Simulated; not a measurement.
# Mn3Si: properties at the relaxed cell

One table from this session's results is given with a row withheld; the runs are named, their logs left out.

Program: an electronic-structure code. Level of theory: DFT PBEsol, scalar-relativistic, plane waves, PAW. These are calculated values, not measurements.

2 further runs of the same task are left out: 2 set aside as unsound or not needed.

## The system as given

The structure is cubic, space group Fm-3m (No. 225). Conventional cell: a = 5.565 Å, b = 5.565 Å, c = 5.565 Å, α = 90.00°, β = 90.00°, γ = 90.00°. Around Mn (site symmetry m-3m) lie 8 Mn at 2.41 Å. Mn (site symmetry -43m) is surrounded by 4 Mn at 2.41 Å and 4 Si at 2.41 Å. Si (site symmetry m-3m) is surrounded by 8 Mn at 2.41 Å.

Structure file:

```xyz
4
Lattice="0.0000 2.7823 2.7823 2.7823 0.0000 2.7823 2.7823 2.7823 0.0000" Properties=species:S:1:pos:R:3 pbc="T T T"
Mn    2.7823    2.7823    2.7823
Mn    1.3911    1.3911    1.3911
Mn    4.1734    4.1734    4.1734
Si    0.0000    0.0000    0.0000
```

This cell was relaxed beforehand with the same method: volume 10.77 Å³/atom, gap on the mesh none (metal), site moments up to 2.1 μB.

Set-up of the first run:

input.yaml

```yaml
crystal:
  lattice:
    - [0.0, 2.7822564211, 2.7822564211]
    - [2.7822564211, 0.0, 2.7822564211]
    - [2.7822564211, 2.7822564211, 0.0]
  atoms:
    - { symbol: Mn, position: [0.5, 0.5, 0.5], spin: 2.36 }
    - { symbol: Mn, position: [0.25, 0.25, 0.25], spin: -0.63 }
    - { symbol: Mn, position: [0.75, 0.75, 0.75], spin: -0.63 }
    - { symbol: Si, position: [0.0, 0.0, 0.0] }
basis:
  ecutwfc: 420
kpoints:
  mp_grid: { grid: [14, 14, 14] }
  band_path:
    path:
      - [[0.0, 0.0, 0.0], [0.5, 0.0, 0.5], [0.625, 0.25, 0.625]]
      - [[0.375, 0.375, 0.75], [0.0, 0.0, 0.0], [0.5, 0.5, 0.5], [0.5, 0.25, 0.75], [0.5, 0.0, 0.5]]
    npoints: 14
hamiltonian:
  xc: pbesol
scf:
  occupations: { method: gaussian, width: 0.1 }
  n_extra_bands: 10
output:
  forces: true
  stress: true
  eigenvalues: true
  populations: true
  dos: { projected: true, de: 0.02, nscf_kmesh: { grid: [21, 21, 21] } }
  bader: true
magnetization:
  spin_polarized: true
checkpoint:
  read: start.run
  write: ck
  compress: false
  write_wavefunctions: false
  write_every: 100000
```

The run is started by

```bash
dft run input.yaml --threads 1 --pin off --max-ram 2560MiB --backend cpu --events-out ev --progress --plain --runs-dir out
```

Among the steps run: Static run: bands, density of states and charges; Back to the database's cell; Volume × 0.97; The cell scaled to 1.03 of its volume; The cell scaled to 0.94 of its volume; Volume × 1.06; Point at V/V0 = 0.91; Volume × 1.10; The cell scaled to 0.88 of its volume.

One table of the session follows, with a row left open; its other results are not shown here.

It belongs to the step «Fit of the equation of state». 

| volume (Å³/atom) | energy above the lowest point (meV/atom) | pressure (GPa) | largest moment (μB) |
| --- | --- | --- | --- |
| 9.476 | 139.8 | 39.49 | 1.38 |
| 9.799 | 73.7 | 26.58 | 1.55 |
| 10.123 | ? | ? | ? |
| 10.446 | 7.4 | 7.32 | 1.97 |
| 10.769 | 0.0 | -0.05 | 2.15 |
| 11.092 | 6.2 | -6.27 | 2.31 |
| 11.415 | 24.1 | -11.61 | 2.45 |
| 11.846 | 63.3 | -17.65 | 2.61 |

Estimate the missing values for volume (Å³/atom) = 10.123.

Worked estimate for «energy above the lowest point (meV/atom)». A straight line through the neighbours (9.799, 73.7) and (10.446, 7.4) gives 73.7 + (7.4 − 73.7) × (10.123 − 9.799) / (10.446 − 9.799) = 40.5; a parabola fitted to 4 rows on both sides gives 30.7.

**Answer.** energy above the lowest point (meV/atom): 31.0; pressure (GPa): 16.02; largest moment (μB): 1.76. In «energy above the lowest point (meV/atom)» the line misses by +9.5 and the parabola by -0.3.

Limits of these values: Warnings in the runs' records: stability check not made.

Run times: 10 of the runs behind this (inputs of 4 atoms) took 16 s to 2.9 min of wall time each (median 49 s), on one thread of various AMD EPYC, Arm Neoverse and Intel Xeon processors. Among them: PBEsol single point (8 runs), 16 s to 2.9 min each; PBEsol cell relaxation, 67 s. Each time covers all that its run computed. The hosts were shared, so the times are rough. The program was a development build.
